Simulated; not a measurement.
# How much do the gradients of CdB₂H₈ depend on the method?

Cell: a Materials Project structure (computed, not necessarily an observed phase).

Space group P4_2nm (No. 102); a = 5.8648, c = 6.1722 Å.

| site | Wyckoff | site symmetry | x | y | z |
| --- | --- | --- | --- | --- | --- |
| Cd | 2a | 2.mm | 0.5000 | 0.5000 | 0.4910 |
| B | 4c | ..m | 0.2359 | 0.7641 | 0.7295 |
| H7 | 8d | 1 | 0.0456 | 0.6978 | 0.7863 |
| H15 | 4c | ..m | 0.3721 | 0.6279 | 0.8088 |
| H19 | 4c | ..m | 0.2222 | 0.7778 | 0.5336 |

One atom of each set is listed.

First run. Method: Kohn–Sham DFT, PBE, plane waves and PAW, scalar-relativistic, 420 eV cutoff, Γ-centred 5×5×5 k-points, Fermi–Dirac smearing 0.02 eV.

```
site  V_zz (10²¹ V/m²)     η
  Cd              3.09  0.28
   B              0.94  0.22
  H7              1.68  0.17
 H15              1.70  0.14
 H19              1.85  0.13
```

Second run. The same atoms and settings, except that the functional is r2SCAN and the cutoff is 500 eV.

Task: Given the first result, estimate the second.

Result: 

| site | V_zz | η | change of V_zz |
| --- | --- | --- | --- |
| Cd | 3.32 | 0.33 | +0.23 |
| B | 0.87 | 0.27 | -0.07 |
| H7 | 1.68 | 0.18 | 0.00 |
| H15 | 1.70 | 0.15 | 0.00 |
| H19 | 1.84 | 0.13 | -0.01 |

The largest change of V_zz is on Cd, from 3.09 to 3.32. In per cent, |V_zz| changes by +7 on Cd, -8 on B, 0 on H (all sites that start above 0.5).

Without spin–orbit coupling (the program notes it for Cd) the gradients can shift by some per cent, and by up to a factor of two, as the program warns. The lattice is static: at room temperature BH₄ may turn and average the couplings of its hydrogen.

Time and hardware: of two timed runs behind this (inputs of 22 atoms), the shorter needed 21 s of wall time and the longer 48 s, on one thread of Arm Neoverse V2. Launch command: `dft run input.yaml --threads 1 --pin off --max-ram 2560MiB --backend cpu --events-out ev --progress --plain --runs-dir out`. The hosts were shared, and the program was a development build.
